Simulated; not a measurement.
A plane-wave DFT run (scalar-relativistic PAW potentials unless the input names others): input and command.

```yaml
crystal:
  lattice:
    - [-4.827190347, -4.827190347, -6.4763044993]
    - [4.827190347, -4.827190347, 6.4763044993]
    - [-4.827190347, 4.827190347, 6.4763044993]
  atoms:
    - { symbol: Ti, position: [0.0, 0.875, 0.375], spin: 3.0 }
    - { symbol: Sn, position: [0.0, 0.122965573, 0.622965573] }
    - { symbol: Sn, position: [0.0, 0.375, 0.875] }
    - { symbol: Sn, position: [0.0, 0.627034427, 0.127034427] }
    - { symbol: Sn, position: [0.5, 0.875, 0.875] }
    - { symbol: Sn, position: [0.5, 0.125, 0.125] }
    - { symbol: Sn, position: [0.5, 0.375, 0.375] }
    - { symbol: Sn, position: [0.5, 0.625, 0.625] }
    - { symbol: Sn, position: [0.0, 0.5021596406, 0.499038996] }
    - { symbol: Sn, position: [0.0, 0.750961004, 0.7478403594] }
    - { symbol: Sn, position: [1.0, -0.000961004, 1.0021596406] }
    - { symbol: Sn, position: [1.0, 0.2478403594, 0.250961004] }
    - { symbol: Sn, position: [0.501636177, 0.5012702099, 1.0012702099] }
    - { symbol: Sn, position: [0.501636177, 0.7503659671, 0.2503659671] }
    - { symbol: Sn, position: [0.498363823, -0.0003659671, 0.4996340329] }
    - { symbol: Sn, position: [0.498363823, 0.2487297901, 0.7487297901] }
    - { symbol: O, position: [0.0, 0.7267353245, 0.5232646755] }
    - { symbol: O, position: [0.0, 0.9719179716, 0.7780040201] }
    - { symbol: O, position: [0.0, 0.2206121788, 0.0293878212] }
    - { symbol: O, position: [0.0, 0.4719959799, 0.2780820284] }
    - { symbol: O, position: [0.4962565045, 0.7201281479, 0.0261283566] }
    - { symbol: O, position: [0.5, 0.9714845118, 0.2785154882] }
    - { symbol: O, position: [0.5037434955, 0.2238716434, 0.5298718521] }
    - { symbol: O, position: [0.5, 0.4714845118, 0.7785154882] }
    - { symbol: O, position: [0.0, 0.0232646755, 0.2267353245] }
    - { symbol: O, position: [0.0, 0.2780040201, 0.4719179716] }
    - { symbol: O, position: [0.0, 0.5293878212, 0.7206121788] }
    - { symbol: O, position: [0.0, 0.7780820284, 0.9719959799] }
    - { symbol: O, position: [0.5037434955, 0.0298718521, 0.7238716434] }
    - { symbol: O, position: [0.5, 0.2785154882, 0.9714845118] }
    - { symbol: O, position: [0.4962565045, 0.5261283566, 0.2201281479] }
    - { symbol: O, position: [0.5, 0.7785154882, 0.4714845118] }
    - { symbol: O, position: [0.1882686779, 0.8511600815, 0.3511600815] }
    - { symbol: O, position: [0.1882686779, 0.0871085964, 0.5871085964] }
    - { symbol: O, position: [0.193451288, 0.3458242264, 0.8458242264] }
    - { symbol: O, position: [0.193451288, 0.5976270616, 0.0976270616] }
    - { symbol: O, position: [0.6937275825, 0.845715535, 0.8481314594] }
    - { symbol: O, position: [0.6937275825, 0.0955961231, 0.0980120476] }
    - { symbol: O, position: [0.6937275825, 0.3481314594, 0.345715535] }
    - { symbol: O, position: [0.6937275825, 0.5980120476, 0.5955961231] }
    - { symbol: O, position: [0.8117313221, 0.6628914036, 0.1628914036] }
    - { symbol: O, position: [0.8117313221, 0.8988399185, 0.3988399185] }
    - { symbol: O, position: [0.806548712, 0.1523729385, 0.6523729384] }
    - { symbol: O, position: [0.806548712, 0.4041757735, 0.9041757736] }
    - { symbol: O, position: [0.3062724175, 0.6544038769, 0.6519879525] }
    - { symbol: O, position: [0.3062724175, 0.904284465, 0.9018685406] }
    - { symbol: O, position: [0.3062724175, 0.1519879524, 0.1544038769] }
    - { symbol: O, position: [0.3062724175, 0.4018685406, 0.404284465] }
  host:
    lattice:
      - [4.827190347, 0.0, 0.0]
      - [0.0, 4.827190347, 0.0]
      - [0.0, 0.0, 3.2381522497]
    atoms:
      - { symbol: Sn, position: [0.5, 0.5, 0.5] }
      - { symbol: Sn, position: [0.0, 0.0, 0.0] }
      - { symbol: O, position: [0.1934234766, 0.8065765234, 0.5] }
      - { symbol: O, position: [0.8065765234, 0.1934234766, 0.5] }
      - { symbol: O, position: [0.3065765234, 0.3065765234, 0.0] }
      - { symbol: O, position: [0.6934234766, 0.6934234766, 0.0] }
total_charge: 1
basis:
  ecutwfc: 420
  xc_grid: 2
kpoints:
  mp_grid: { grid: [1, 1, 1], shift: [0.5, 0.5, 0.5] }
hamiltonian:
  xc: pbe
scf:
  occupations: { method: gaussian, width: 0.01 }
  max_iter: 50
output:
  forces: true
  eigenvalues: true
magnetization:
  spin_polarized: true
```

```bash
dft run input.yaml --threads 4 --pin off --max-ram 6144MiB --backend cpu --events-out ev --progress --plain --runs-dir out
```

Abridged log:
```
Warning: where an SCF of this run starts from atoms to list the orders of its open shells, Ti (site 0, from 0) starts with 2.00 μB on its 3d shell, in the place of the 3.00 μB that the deck gives it: its open shells can hold no more by Hund's first rule. To start from spheres of the given moment, type scf.initial_density.shell_occupations: []
Basis set: ecut = 420 eV, 11809 PW (Γ), exchange–correlation on 128×128×128 points (8 copies of the dense FFT grid, shifted against one another)
Bands: 256, of which v1, the nominal top of the filled ones, is band 207 counted from 1 (206 counted from 0)
Symmetry: 8 space group operations
k-points: 1
SCF iter   1: F=—  HF=-111040.996914 eV  |F-HF|=—  |Δ(HF+E_count)|=         —  Δρ=4.60e-2 (↑4.48e-2 ↓4.60e-2) dr2=3.23e1  dr2_m=1.75e0  M=0.057 μB ∫|m|=0.261 μB  β_m=0.30  ethr=3.10e-3  ⟨swp⟩=5.0  Hψ=2043  notcnv=0  defer=22
Mixer restart at iter 1: flushing history
spin=Collinear: Resta preconditioning applied to the charge; magnetization (m = ρ↑ − ρ↓) channel mixes plain (no charge-response kernel on spin).
SCF iter   2: F=—  HF=-111034.849532 eV  |F-HF|=—  |Δ(HF+E_count)|=    6.15e0  Δρ=3.04e-2 (↑2.94e-2 ↓3.04e-2) dr2=1.18e1  dr2_m=8.80e-1  M=0.195 μB ∫|m|=0.273 μB  β_m=0.51  ethr=3.10e-3  ⟨swp⟩=2.0  Hψ=678  notcnv=0  defer=88
SCF iter   3: F=—  HF=-111032.310119 eV  |F-HF|=—  |Δ(HF+E_count)|=    2.54e0  Δρ=1.56e-2 (↑1.32e-2 ↓1.56e-2) dr2=5.16e0  dr2_m=1.03e-1  M=0.479 μB ∫|m|=0.531 μB  β_m=0.49  ethr=2.85e-3  ⟨swp⟩=3.0  Hψ=928  notcnv=0  defer=88
SCF iter   4: F=—  HF=-111031.669276 eV  |F-HF|=—  |Δ(HF+E_count)|=   6.41e-1  Δρ=7.97e-3 (↑5.19e-3 ↓7.97e-3) dr2=8.50e-1  dr2_m=7.53e-2  M=0.858 μB ∫|m|=0.886 μB  β_m=0.48  ethr=1.25e-3  ⟨swp⟩=2.0  Hψ=626  notcnv=0  defer=88
SCF iter   5: F=—  HF=-111031.642875 eV  |F-HF|=—  |Δ(HF+E_count)|=   2.64e-2  Δρ=5.37e-3 (↑2.64e-3 ↓5.37e-3) dr2=3.74e-1  dr2_m=2.61e-2  M=0.999 μB ∫|m|=1.050 μB  β_m=0.47  ethr=2.06e-4  ⟨swp⟩=2.0  Hψ=581  notcnv=0  defer=88
SCF iter   6: F=—  HF=-111031.661565 eV  |F-HF|=—  |Δ(HF+E_count)|=   1.87e-2  Δρ=4.26e-3 (↑1.48e-3 ↓4.26e-3) dr2=1.67e-1  dr2_m=2.82e-2  M=1.000 μB ∫|m|=1.081 μB  β_m=0.48  ethr=9.04e-5  ⟨swp⟩=2.0  Hψ=580  notcnv=0  defer=88
SCF iter   7: F=—  HF=-111031.672841 eV  |F-HF|=—  |Δ(HF+E_count)|=   1.13e-2  Δρ=3.10e-3 (↑8.26e-4 ↓3.10e-3) dr2=8.86e-2  dr2_m=1.39e-2  M=1.000 μB ∫|m|=1.120 μB  β_m=0.58  ethr=4.04e-5  ⟨swp⟩=2.0  Hψ=523  notcnv=0  defer=88
SCF iter   8: F=—  HF=-111031.676918 eV  |F-HF|=—  |Δ(HF+E_count)|=   4.08e-3  Δρ=2.40e-3 (↑3.63e-4 ↓2.40e-3) dr2=5.33e-2  dr2_m=7.52e-3  M=1.000 μB ∫|m|=1.154 μB  β_m=0.53  ethr=2.14e-5  ⟨swp⟩=2.0  Hψ=580  notcnv=0  defer=88
   ...
SCF iter  16: F=—  HF=-111031.672504 eV  |F-HF|=—  |Δ(HF+E_count)|=   1.34e-4  Δρ=1.91e-5 (↑6.06e-6 ↓1.91e-5) dr2=3.11e-6  dr2_m=6.44e-7  M=1.000 μB ∫|m|=1.171 μB  β_m=0.56  ethr=6.61e-9  ⟨swp⟩=2.0  Hψ=918  notcnv=0  defer=88
SCF iter  17: F=—  HF=-111031.672504 eV  |F-HF|=—  |Δ(HF+E_count)|=   1.76e-7  Δρ=6.37e-6 (↑2.34e-6 ↓6.37e-6) dr2=3.74e-7  dr2_m=4.87e-8  M=1.000 μB ∫|m|=1.171 μB  β_m=0.63  ethr=7.53e-10  ⟨swp⟩=2.0  Hψ=606  notcnv=0  defer=88
SCF iter  18: F=—  HF=-111031.672504 eV  |F-HF|=—  |Δ(HF+E_count)|=   9.06e-8  Δρ=1.61e-6 (↑8.42e-7 ↓1.61e-6) dr2=3.20e-8  dr2_m=2.35e-9  M=1.000 μB ∫|m|=1.171 μB  β_m=0.63  ethr=9.05e-11  ⟨swp⟩=2.0  Hψ=737  notcnv=0  defer=88
SCF iter  19: F=—  HF=-111031.672504 eV  |F-HF|=—  |Δ(HF+E_count)|=   1.97e-8  Δρ=3.82e-6 (↑5.64e-7 ↓3.82e-6) dr2=1.56e-7  dr2_m=1.73e-8  M=1.000 μB ∫|m|=1.171 μB  β_m=0.69  ethr=7.75e-12  ⟨swp⟩=2.0  Hψ=666  notcnv=0  defer=88
SCF iter  20: F=—  HF=-111031.672504 eV  |F-HF|=—  |Δ(HF+E_count)|=   5.43e-9  Δρ=9.93e-7 (↑2.71e-7 ↓9.93e-7) dr2=1.10e-8  dr2_m=1.08e-9  M=1.000 μB ∫|m|=1.171 μB  β_m=0.74  ethr=7.75e-12  ⟨swp⟩=10.0  Hψ=2510  notcnv=0
SCF iter  21: F=—  HF=-111031.672504 eV  |F-HF|=—  |Δ(HF+E_count)|=   1.08e-9  Δρ=1.33e-6 (↑2.18e-7 ↓1.33e-6) dr2=1.87e-8  dr2_m=2.03e-9  M=1.000 μB ∫|m|=1.171 μB  β_m=0.66  ethr=2.66e-12  ⟨swp⟩=3.0  Hψ=935  notcnv=0
SCF iter  22: F=—  HF=-111031.672504 eV  |F-HF|=—  |Δ(HF+E_count)|=  8.59e-10  Δρ=6.12e-7 (↑7.77e-8 ↓6.12e-7) dr2=4.01e-9  dr2_m=4.49e-10  M=1.000 μB ∫|m|=1.171 μB  β_m=0.65  ethr=2.66e-12  ⟨swp⟩=2.0  Hψ=930  notcnv=0
SCF iter  23: F=-111031.672504 eV  HF=-111031.672504 eV  |F-HF|=1.75e-10  |Δ(HF+E_count)|=  1.60e-10  Δρ=1.23e-7 (↑4.50e-8 ↓1.23e-7) dr2=1.96e-10  dr2_m=1.46e-11  M=1.000 μB ∫|m|=1.171 μB  ethr=1.00e-12  ⟨swp⟩=1.5  Hψ=575  notcnv=0
SCF 1 converged in 23 iterations: F = -111031.672504 eV  dr2 = 1.96e-10
   ...
--- Forces (eV/Å), atoms counted from 1 ---
  atom   1  Ti     0.00000000     0.00000000     0.00000000
  atom   2  Sn     0.00000000     0.00000000     0.13404685
  atom   3  Sn     0.00000000     0.00000000     0.00000000
  atom   4  Sn     0.00000000     0.00000000    -0.13404685
  atom   5  Sn     0.00000000     0.00000000     0.00000000
  atom   6  Sn     0.00000000     0.00000000     0.00000000
  atom   7  Sn     0.00000000     0.00000000     0.00000000
  atom   8  Sn     0.00000000     0.00000000     0.00000000
  atom   9  Sn    -0.05059955     0.05059955    -0.24394623
  atom  10  Sn    -0.05059955     0.05059955     0.24394623
  atom  11  Sn     0.05059955    -0.05059955    -0.24394623
  atom  12  Sn     0.05059955    -0.05059955     0.24394623
  atom  13  Sn     0.06240292     0.06240292    -0.22550810
  atom  14  Sn     0.06240292     0.06240292     0.22550810
  atom  15  Sn    -0.06240292    -0.06240292    -0.22550810
  atom  16  Sn    -0.06240292    -0.06240292     0.22550810
  atom  17  O      0.06773818    -0.06773818     0.00000000
  atom  18  O      0.01532619    -0.01532619    -0.05559640
  atom  19  O     -0.05062942     0.05062942     0.00000000
  atom  20  O      0.01532619    -0.01532619     0.05559640
  atom  21  O     -0.02910369     0.00237036     0.00000000
  atom  22  O     -0.04493201     0.04493201     0.00000000
  atom  23  O     -0.00237036     0.02910369     0.00000000
  atom  24  O     -0.04493201     0.04493201     0.00000000
  atom  25  O     -0.06773818     0.06773818     0.00000000
  atom  26  O     -0.01532619     0.01532619    -0.05559640
  atom  27  O      0.05062942    -0.05062942     0.00000000
  atom  28  O     -0.01532619     0.01532619     0.05559640
  atom  29  O      0.02910369    -0.00237036     0.00000000
  atom  30  O      0.04493201    -0.04493201     0.00000000
  atom  31  O      0.00237036    -0.02910369     0.00000000
  atom  32  O      0.04493201    -0.04493201     0.00000000
  atom  33  O      0.04869012     0.04869012     0.21551741
  atom  34  O      0.04869012     0.04869012    -0.21551741
  atom  35  O      0.00200828     0.00200828     0.13793133
  atom  36  O      0.00200828     0.00200828    -0.13793133
  atom  37  O     -0.00593847    -0.00940138     0.10588285
  atom  38  O     -0.00593847    -0.00940138    -0.10588285
  atom  39  O     -0.00940138    -0.00593847     0.10588285
  atom  40  O     -0.00940138    -0.00593847    -0.10588285
  atom  41  O     -0.04869012    -0.04869012     0.21551741
  atom  42  O     -0.04869012    -0.04869012    -0.21551741
  atom  43  O     -0.00200828    -0.00200828     0.13793133
  atom  44  O     -0.00200828    -0.00200828    -0.13793133
  atom  45  O      0.00593847     0.00940138     0.10588285
  atom  46  O      0.00593847     0.00940138    -0.10588285
  atom  47  O      0.00940138     0.00593847     0.10588285
  atom  48  O      0.00940138     0.00593847    -0.10588285
```

Q: What should be changed?

A: The fault is one k-point for a small cell (kpoints.mp_grid.grid: [2, 2, 2] → [1, 1, 1], the first being the value of the sound run). Setting it back cures it. The run converged all the same, with an energy at zero smearing 3.88 meV/atom below the reference's, largest force 0.254 eV/Å, gap on the mesh 0.03 eV, so convergence alone doesn't show that an input is right. A reference run on usual settings, whose relaxation ended at this geometry, converged, and the end of its own relaxation has largest force 0.009 eV/Å, no gap on the mesh.

Time: 13 s on 4 threads of Intel(R) Xeon(R) 6975P-C (Granite Rapids), with other jobs on the host, peak memory 1.7 GiB.